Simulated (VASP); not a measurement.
Set up this calculation in VASP 6.6.1, as the native input.

```yaml
Task: single point
Functional: PBE
Potentials_or_basis: VASP PAW PBE potentials, release 64 (Te, In_d)
Cutoff: 520 eV
k_mesh: 7 × 7 × 7
Occupations: fermi-dirac, width 0.05 eV
Spin: no spin polarisation
Further_INCAR_settings: ALGO = Normal; EDIFF = 1e-07; NBANDS = 30
```

The structure of In2Te3 lies in POSCAR:

```
In2Te3
1.0
    2.1740986131      1.2552164195      9.7890239315
   -2.1740986131      1.2552164195      9.7890239315
    0.0000000000     -2.5104328390      9.7890239315
Te In
3 2
Direct
    0.0000000000      0.0000000000      0.0000000000
    0.7855140000      0.7855140000      0.7855140000
    0.2144860000      0.2144860000      0.2144860000
    0.4007080000      0.4007080000      0.4007080000
    0.5992920000      0.5992920000      0.5992920000
```

Measurements of this composition are mostly on another form, of space group No. 44.

The input as run:

INCAR

```
SYSTEM = In2Te3
ALGO = Normal
EDIFF = 1E-7
ENCUT = 520
GGA = PE
ISIF = 2
ISMEAR = -1
LASPH = .True.
LCHARG = .False.
LREAL = .False.
LWAVE = .False.
NBANDS = 30
NELM = 80
PREC = Accurate
SIGMA = 0.05
```

KPOINTS

```
k-points
0
Gamma
  7 7 7
  0 0 0
```

Potentials or basis: VASP PAW PBE potentials, release 64 (Te, In_d).

Command:

```console
$ cat potpaw_PBE.64/Te/POTCAR potpaw_PBE.64/In_d/POTCAR > POTCAR
$ mpirun -np 1 vasp_std > vasp.out
```

Results of the run:

```
Pressure               : -0.3 GPa
Largest force          : 0.032 eV/Å
Band gap on the k mesh : none (metal or under the smearing width)
```

Wall time 41 min on 1 thread of AMD EPYC 7R43 64-Core Processor (Zen 3), with other jobs on the host, peak memory 0.93 GiB.
